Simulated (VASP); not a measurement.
Write the native input for VASP 6.6.1 that does the following.

```yaml
Task: relaxation of cell and atoms
Functional: optB86b-vdW
Potentials_or_basis: VASP PAW PBE potentials, release 64 (As, Ga_d)
Cutoff: 600 eV
k_mesh: 8 × 8 × 4
Occupations: fermi-dirac, width 0.05 eV
Spin: no spin polarisation
Further_INCAR_settings: ALGO = Fast; EDIFF = 1e-06; IBRION = 2; EDIFFG = -0.005; NSW = 40; ISIF = 3
```

The structure of GaAs lies in POSCAR:

```
GaAs
1.0
    3.9935904432      0.0000000000      0.0000000000
   -1.9967952216      3.4585507761      0.0000000000
    0.0000000000      0.0000000000      6.5861091900
As Ga
2 2
Direct
    0.6666666667      0.3333333333      0.8740159000
    0.3333333333      0.6666666667      0.3740159000
    0.6666666667      0.3333333333      0.4999841000
    0.3333333333      0.6666666667      0.9999841000
```

Measurements of this composition are mostly on another form, of space group No. 216.

The input as run:

INCAR

```
SYSTEM = GaAs
PREC = Accurate ; ENCUT = 600
EDIFF = 1E-6 ; ISMEAR = -1
SIGMA = 0.05 ; LREAL = .FALSE.
LASPH = .TRUE. ; NELM = 80
ALGO = Fast ; ISIF = 3
LWAVE = .FALSE. ; LCHARG = .FALSE.
GGA = MK ; LUSE_VDW = .TRUE.
AGGAC = 0.0 ; PARAM1 = 0.1234
PARAM2 = 1.0 ; IBRION = 2
NSW = 40 ; EDIFFG = -0.005
```

KPOINTS

```
regular mesh
0
G
  8 8 4
  0 0 0
```

Potentials or basis: VASP PAW PBE potentials, release 64 (As, Ga_d).

Launch:

```bash
$ cat potpaw_PBE.64/As/POTCAR potpaw_PBE.64/Ga_d/POTCAR > POTCAR
$ mpirun -np 1 vasp_std > vasp.out
```

Results of the run:

```yaml
Relaxed_volume: 23.23 Å³/atom
Relaxed_cell: a = 4.021 Å, b = 4.021 Å, c = 6.636 Å, α = 90.00°, β = 90.00°, γ = 120.00°
Space_group_after_relaxing_to_0.05_Å: P6_3mc (No. 186)
Energy_gained_by_relaxing: 2.2 meV/atom
Ionic_steps: 9
Pressure_after_relaxing: 0.0 GPa
Band_gap_on_the_k_mesh: 0.23 eV, direct
```

Caveat: the PAW data sets were made with another functional, which shifts forces and pressure a little.

Run time: 7.9 min on 1 thread of Intel(R) Xeon(R) Platinum 8559C (Emerald Rapids), on a shared host, peak memory 0.55 GiB.
